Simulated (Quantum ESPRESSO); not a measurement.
# HfS2 (P-3m1) in Quantum ESPRESSO: further runs

One crystal, HfS2, is run at these levels: BLYP, vdW-DF-cx, WC, EV93; tasks: phonons, real-space fields, optical spectrum.

Program: Quantum ESPRESSO 7.5. These are calculated values, not measurements. Logs are shortened: lines on timing, memory, paths and dates and some standing lists are left out, and cuts for length are marked.

### 1 The crystal as given

It takes space group P-3m1 (No. 164, trigonal). The conventional cell has a = 3.640 Å, b = 3.640 Å, c = 6.056 Å, α = 90.00°, β = 90.00°, γ = 120.00°. Hf (site symmetry -3m) has 6 S at 2.54 Å as nearest neighbours. S (site symmetry 3m) has 3 Hf at 2.54 Å as nearest neighbours.

The cell is a database's computed one.

### 2 Phonons, BLYP

Contents of pw.in:

```
&CONTROL
  calculation = 'scf'
  prefix = 'pwscf'
  outdir = './tmp'
  pseudo_dir = './pseudo'
  tprnfor = .true.
  tstress = .true.
  disk_io = 'low'
/
&SYSTEM
  ibrav = 0
  nat = 3
  ntyp = 2
  ecutwfc = 58
  nbnd = 19
  input_dft = 'blyp'
  occupations = 'smearing'
  smearing = 'fd'
  degauss = 0.00367493
/
&ELECTRONS
  conv_thr = 6d-10
  electron_maxstep = 120
  mixing_beta = 0.5
/
ATOMIC_SPECIES
Hf   178.4900 Hf.upf
S     32.0600 S.upf
CELL_PARAMETERS angstrom
   3.6396641800    0.0000000000    0.0000000000
  -1.8198320900    3.1520416411    0.0000000000
   0.0000000000    0.0000000000    6.0555624700
ATOMIC_POSITIONS crystal
Hf     0.0000000000    0.0000000000    0.0000000000
S      0.3333333333    0.6666666667    0.2360479500
S      0.6666666667    0.3333333333    0.7639520500
K_POINTS automatic
6 6 4 0 0 1
```

Contents of relax.in:

```
&CONTROL
  calculation = 'relax'
  prefix = 'pwscf'
  outdir = './tmp'
  pseudo_dir = './pseudo'
  tprnfor = .true.
  tstress = .true.
  disk_io = 'low'
  nstep = 40
  forc_conv_thr = 0.0001
  etot_conv_thr = 1d-06
/
&SYSTEM
  ibrav = 0
  nat = 3
  ntyp = 2
  ecutwfc = 58
  nbnd = 19
  input_dft = 'blyp'
  occupations = 'smearing'
  smearing = 'fd'
  degauss = 0.00367493
/
&ELECTRONS
  conv_thr = 6d-10
  electron_maxstep = 120
  mixing_beta = 0.5
/
&IONS
  ion_dynamics = 'bfgs'
/
ATOMIC_SPECIES
Hf   178.4900 Hf.upf
S     32.0600 S.upf
CELL_PARAMETERS angstrom
   3.6396641800    0.0000000000    0.0000000000
  -1.8198320900    3.1520416411    0.0000000000
   0.0000000000    0.0000000000    6.0555624700
ATOMIC_POSITIONS crystal
Hf     0.0000000000    0.0000000000    0.0000000000
S      0.3333333333    0.6666666667    0.2360479500
S      0.6666666667    0.3333333333    0.7639520500
K_POINTS automatic
6 6 4 0 0 1
```

Contents of scf2.in:

```
&CONTROL
  calculation = 'scf'
  prefix = 'pwscf'
  outdir = './tmp'
  pseudo_dir = './pseudo'
  tprnfor = .true.
  tstress = .true.
  disk_io = 'low'
/
&SYSTEM
  ibrav = 0
  nat = 3
  ntyp = 2
  ecutwfc = 58
  nbnd = 19
  input_dft = 'blyp'
  occupations = 'fixed'
/
&ELECTRONS
  conv_thr = 1d-13
  electron_maxstep = 120
  mixing_beta = 0.5
  startingpot = 'file'
  startingwfc = 'file'
/
ATOMIC_SPECIES
Hf   178.4900 Hf.upf
S     32.0600 S.upf
CELL_PARAMETERS angstrom
   3.6396641800    0.0000000000    0.0000000000
  -1.8198320900    3.1520416411    0.0000000000
   0.0000000000    0.0000000000    6.0555624700
ATOMIC_POSITIONS crystal
Hf     0.0000000000    0.0000000000    0.0000000000
S      0.3333333333    0.6666666667    0.2415432957
S      0.6666666667    0.3333333333    0.7584567043
K_POINTS automatic
6 6 4 0 0 1
```

Contents of ph.in:

```
phonons of HfS2
&INPUTPH
  prefix = 'pwscf'
  outdir = './tmp'
  tr2_ph = 1d-16
  fildyn = 'dyn'
  niter_ph = 60
  alpha_mix(1) = 0.7
  epsil = .true.
/
0.0000000000 0.0000000000 0.0000000000
```

Contents of dynmat.in:

```
&INPUT
  fildyn = 'dyn'
  asr = 'crystal'
  lperm = .true.
  filout = 'dynmat.eig'
/
```

Contents of dynmat_lo.in:

```
&INPUT
  fildyn = 'dyn'
  asr = 'crystal'
  filout = 'dynmat_lo.eig'
  q(1) = 0
  q(2) = 0
  q(3) = 1
/
```

Potentials or basis: PseudoDojo 0.4.1 SR PBE standard.

Started as:

```console
$ OMP_NUM_THREADS=1 pw.x -in pw.in > pw.out
$ OMP_NUM_THREADS=1 pw.x -in relax.in > relax.out
$ OMP_NUM_THREADS=1 pw.x -in scf2.in > scf2.out
$ OMP_NUM_THREADS=1 ph.x -in ph.in > ph.out
$ OMP_NUM_THREADS=1 dynmat.x -in dynmat.in > dynmat.out
$ OMP_NUM_THREADS=1 dynmat.x -in dynmat_lo.in > dynmat_lo.out
```

pw.out:

```text
This program is part of the open-source Quantum ESPRESSO suite
     for quantum simulation of materials; please cite
         "P. Giannozzi et al., J. Phys.:Condens. Matter 21 395502 (2009);
         "P. Giannozzi et al., J. Phys.:Condens. Matter 29 465901 (2017);
         "P. Giannozzi et al., J. Chem. Phys. 152 154105 (2020);
     in publications or presentations arising from this work. More details at

     IMPORTANT: XC functional enforced from input :
     Exchange-correlation= BLYP
                           (   1   3   1   3   0   0   0)
     Any further DFT definition will be discarded
     Please, verify this is what you really want

     Message from routine setup:
     using ibrav=0 with symmetry is DISCOURAGED, use correct ibrav instead

     G-vector sticks info
     --------------------
     sticks:   dense  smooth     PW     G-vecs:    dense   smooth      PW
     Sum         757     757    223                27991    27991    4453

     Using Slab Decomposition

     bravais-lattice index     =            0
     lattice parameter (alat)  =       6.8780  a.u.
     unit-cell volume          =     468.8181 (a.u.)^3
     number of atoms/cell      =            3
     number of atomic types    =            2
     number of electrons       =        24.00
     number of Kohn-Sham states=           19
     kinetic-energy cutoff     =      58.0000  Ry
     charge density cutoff     =     232.0000  Ry
     scf convergence threshold =      6.0E-10
     mixing beta               =       0.5000
     number of iterations used =            8  plain     mixing
     Exchange-correlation= BLYP
                           (   1   3   1   3   0   0   0)

     celldm(1)=   6.877968  celldm(2)=   0.000000  celldm(3)=   0.000000
     celldm(4)=   0.000000  celldm(5)=   0.000000  celldm(6)=   0.000000

     crystal axes: (cart. coord. in units of alat)
               a(1) = (   1.000000   0.000000   0.000000 )
               a(2) = (  -0.500000   0.866025   0.000000 )
               a(3) = (   0.000000   0.000000   1.663770 )

     reciprocal axes: (cart. coord. in units 2 pi/alat)
               b(1) = (  1.000000  0.577350 -0.000000 )
               b(2) = (  0.000000  1.154701  0.000000 )
               b(3) = (  0.000000 -0.000000  0.601045 )

     PseudoPot. # 1 for Hf read from file:
     Hf.upf
     Pseudo is Norm-conserving + core correction, Zval = 12.0
     Generated using ONCVPSP code by D. R. Hamann
     Using radial grid of 1656 points,  8 beta functions with:
                l(1) =   0
                l(2) =   0
                l(3) =   1
                l(4) =   1
                l(5) =   2
                l(6) =   2
                l(7) =   3
                l(8) =   3

     PseudoPot. # 2 for S  read from file:
     S.upf
     Pseudo is Norm-conserving + core correction, Zval =  6.0
     Generated using ONCVPSP code by D. R. Hamann
     Using radial grid of 1146 points,  6 beta functions with:
                l(1) =   0
                l(2) =   0
                l(3) =   1
                l(4) =   1
                l(5) =   2
                l(6) =   2

     atomic species   valence    mass     pseudopotential
     Hf               12.00   178.49000     Hf( 1.00)
     S                 6.00    32.06000     S ( 1.00)

     12 Sym. Ops., with inversion, found

   Cartesian axes

     site n.     atom                  positions (alat units)
         1        Hf     tau(   1) = (   0.0000000   0.0000000   0.0000000  )
         2        S      tau(   2) = (  -0.0000000   0.5773503   0.3927294  )
         3        S      tau(   3) = (   0.5000000   0.2886751   1.2710402  )

     number of k points=    20  Fermi-Dirac smearing, width (Ry)=  0.0037
                       cart. coord. in units 2pi/alat
        k(    1) = (   0.0000000   0.0000000   0.0751306), wk =   0.0277778
        k(    2) = (   0.0000000   0.0000000   0.2253918), wk =   0.0277778
        k(    3) = (   0.0000000   0.1924501   0.0751306), wk =   0.0833333
        k(    4) = (   0.0000000   0.1924501   0.2253918), wk =   0.0833333
        k(    5) = (   0.0000000   0.3849002   0.0751306), wk =   0.0833333
        k(    6) = (   0.0000000   0.3849002   0.2253918), wk =   0.0833333
[... 12 lines left out ...]
        k(   19) = (  -0.1666667   0.4811252  -0.0751306), wk =   0.1666667
        k(   20) = (  -0.1666667   0.4811252  -0.2253918), wk =   0.1666667

     Dense  grid:    27991 G-vectors     FFT dimensions: (  36,  36,  60)

     Initial potential from superposition of free atoms

     starting charge      23.9981, renormalised to      24.0000
     Starting wfcs are   18 randomized atomic wfcs +    1 random wfcs

     Self-consistent Calculation

     iteration #  1     ecut=    58.00 Ry     beta= 0.50
     Davidson diagonalization with overlap
     ethr =  1.00E-02,  avg # of iterations =  5.2

     total energy              =    -156.77771599 Ry
     estimated scf accuracy    <       0.25255133 Ry
[... 19 lines left out ...]
     total energy              =    -156.85237964 Ry
     estimated scf accuracy    <       0.00089681 Ry

     iteration #  5     ecut=    58.00 Ry     beta= 0.50
     Davidson diagonalization with overlap
     c_bands:  1 eigenvalues not converged
     ethr =  3.74E-06,  avg # of iterations =  5.7

     total energy              =    -156.85248049 Ry
     estimated scf accuracy    <       0.00009258 Ry

     iteration #  6     ecut=    58.00 Ry     beta= 0.50
     Davidson diagonalization with overlap
     ethr =  3.86E-07,  avg # of iterations =  2.5
[... 25 lines left out ...]
     iteration # 10     ecut=    58.00 Ry     beta= 0.50
     Davidson diagonalization with overlap
     ethr =  2.87E-11,  avg # of iterations =  3.8

     End of self-consistent calculation

          k = 0.0000 0.0000 0.0751 (  3489 PWs)   bands (ev):

   -54.9611 -23.6048 -23.5086 -23.5086  -5.8191  -4.2527   2.7511   4.3738
     4.3738   6.8360   7.0664   7.0664   9.1200   9.1200   9.8673  12.7015
    12.7015  12.9576  13.3230
[... 27 lines left out ...]
   -54.9565 -23.6490 -23.5769 -23.5404  -4.8472  -4.3634   2.9774   3.7025
     4.6238   4.8833   6.0869   6.4905   8.5179  10.7534  11.1188  12.6074
    12.8058  13.9640  14.3197

          k = 0.0000-0.5774 0.0751 (  3500 PWs)   bands (ev):

   -54.9550 -23.6946 -23.5676 -23.5509  -4.6533  -4.1928   2.4107   4.2513
     4.6553   4.8005   5.5485   5.9397   8.4680  11.0925  11.1368  13.3388
    13.4454  14.0745  14.8772

          k = 0.0000-0.5774 0.2254 (  3492 PWs)   bands (ev):

   -54.9550 -23.6946 -23.5677 -23.5509  -4.6933  -4.1386   2.3481   3.9463
     4.5809   4.8548   6.0643   6.1353   8.3677  11.0846  11.1617  13.1231
    13.1447  13.8624  14.4967

          k = 0.1667 0.2887 0.0751 (  3488 PWs)   bands (ev):
[... 55 lines left out ...]
   -54.9565 -23.6490 -23.5769 -23.5404  -4.7759  -4.4510   3.1224   3.7361
     4.6679   4.9546   6.0019   6.0364   8.5838  10.7705  10.9465  12.9941
    13.1067  13.9584  14.8779

          k =-0.1667 0.4811-0.0751 (  3488 PWs)   bands (ev):

   -54.9550 -23.6705 -23.5760 -23.5673  -4.5239  -4.3381   2.9014   3.9417
     4.5771   4.8681   5.1067   5.7299   9.3755  10.5676  11.0819  12.6064
    13.8374  14.5243  15.5968

          k =-0.1667 0.4811-0.2254 (  3496 PWs)   bands (ev):

   -54.9550 -23.6704 -23.5760 -23.5674  -4.5453  -4.3119   2.8511   3.7321
     4.5942   4.9957   5.2516   5.8866   9.2556  10.4938  11.1041  12.6221
    13.9996  14.3812  14.9209

     the Fermi energy is     7.7183 ev

!    total energy              =    -156.85250689 Ry
     estimated scf accuracy    <          9.5E-11 Ry
     smearing contrib. (-TS)   =      -0.00000002 Ry
     internal energy E=F+TS    =    -156.85250686 Ry

     The total energy is F=E-TS. E is the sum of the following terms:
     one-electron contribution =     -60.01352811 Ry
     hartree contribution      =      37.09357396 Ry
     xc contribution           =     -40.81581221 Ry
     ewald contribution        =     -93.11674049 Ry

     convergence has been achieved in  10 iterations

     Forces acting on atoms (cartesian axes, Ry/au):

     atom    1 type  1   force =     0.00000000    0.00000000    0.00000000
     atom    2 type  2   force =     0.00000000   -0.00000000    0.01643136
     atom    3 type  2   force =    -0.00000000   -0.00000000   -0.01643136

     Total force =     0.023237     Total SCF correction =     0.000014

     Computing stress (Cartesian axis) and pressure

          total   stress  (Ry/bohr**3)                   (kbar)     P=       55.84
   0.00040448   0.00000000   0.00000000           59.50        0.00        0.00
   0.00000000   0.00040448   0.00000000            0.00       59.50        0.00
   0.00000000   0.00000000   0.00032979            0.00        0.00       48.51

=------------------------------------------------------------------------------=
   JOB DONE.
=------------------------------------------------------------------------------=
```

scf2.out:

```text
This program is part of the open-source Quantum ESPRESSO suite
     for quantum simulation of materials; please cite
         "P. Giannozzi et al., J. Phys.:Condens. Matter 21 395502 (2009);
         "P. Giannozzi et al., J. Phys.:Condens. Matter 29 465901 (2017);
         "P. Giannozzi et al., J. Chem. Phys. 152 154105 (2020);
[... 287 lines left out ...]
   0.00000000   0.00029900  -0.00000000            0.00       43.98       -0.00
   0.00000000   0.00000000   0.00015904            0.00        0.00       23.40

=------------------------------------------------------------------------------=
   JOB DONE.
=------------------------------------------------------------------------------=
```

It took 10 min on 1 thread of Intel Xeon Platinum 8488C (Sapphire Rapids), shared host; peak memory 0.09 GiB.

What came out:

```
Free energy                                             : -2134.1011 eV
Pressure after relaxing                                 : 3.7 GPa
Electronic dielectric tensor (diagonal)                 : 11.42, 11.42, 4.75
Born charges (mean of the diagonal)                     : Hf +5.47; S -2.85 e
Highest phonon frequency at Γ, LO-TO splitting left out : 326 cm⁻¹
Static dielectric tensor (diagonal)                     : 61.14, 61.14, 5.32
```

The path:
```tsv
step	energy change (eV)	largest force (eV/Å)	pressure (GPa)
1	0.0000	0.4225	5.58
2	-0.0064	0.3110	5.08
3	-0.0112	0.1893	4.54
4	-0.0140	0.0085	3.75
5	-0.0140	0.0001	3.71
```

Final structure:
```
CELL_PARAMETERS angstrom
3.63966 0.00000 0.00000
-1.81983 3.15204 0.00000
0.00000 0.00000 6.05556
ATOMIC_POSITIONS crystal
Hf 0.00000 0.00000 0.00000
S 0.33333 0.66667 0.24154
S 0.66667 0.33333 0.75846
```

Phonon frequencies in cm⁻¹ (negative: imaginary):
| q point | frequencies |
| --- | --- |
| (0.000, 0.000, 0.000) | 9 9 9 128 128 250 250 300 326 |

Electronic dielectric tensor:
```
11.42  0.00  0.00
 0.00 11.42  0.00
 0.00  0.00  4.75
```

Born effective charge tensors (e):
atom 1, Hf
```
7.28 0.00 0.00
0.00 7.28 0.00
0.00 0.00 1.85
```
atom 2, S
```
-3.81  0.00  0.00
 0.00 -3.81  0.00
 0.00  0.00 -0.92
```
atom 3, S
```
-3.81  0.00  0.00
 0.00 -3.81  0.00
 0.00  0.00 -0.92
```

Optical modes at Γ, degenerate ones joined, polar ones without the macroscopic field:
| cm⁻¹ | components | symmetry | active in | IR intensity, summed ((D/Å)²/amu) |
| --- | --- | --- | --- | --- |
| 128 | 2 | Eu | IR | 53.47 |
| 250 | 2 | Eg | Raman | 0.00 |
| 300 | 1 | A2u | IR | 1.67 |
| 326 | 1 | A1g | Raman | 0.00 |

Zone-centre frequencies without and with the macroscopic field along z (cm⁻¹):
|  | optical modes in rising order |
| --- | --- |
| without | 128 128 250 250 300 326 |
| with the field | 128 128 250 250 318 326 |

Static dielectric tensor, electrons and zone-centre modes:
```
61.14  0.00  0.00
 0.00 61.14  0.00
 0.00  0.00  5.32
```

Caveat: the mesh is thin for the dielectric tensor, Born charges and intensities, which usually come out too large; the potentials were made for another functional, which shifts forces and pressure; the cell is more than 3 GPa from zero pressure, which shifts response properties; the Born charges break their sum rule by 0.23 e, a sign of too thin a mesh; this functional lacks dispersion, which binds the layers, so the pressure and a relaxed spacing across them are unreliable. The run has no spin-orbit coupling, so splittings on Hf are missing.

(Part 1 of 3 ends here.)
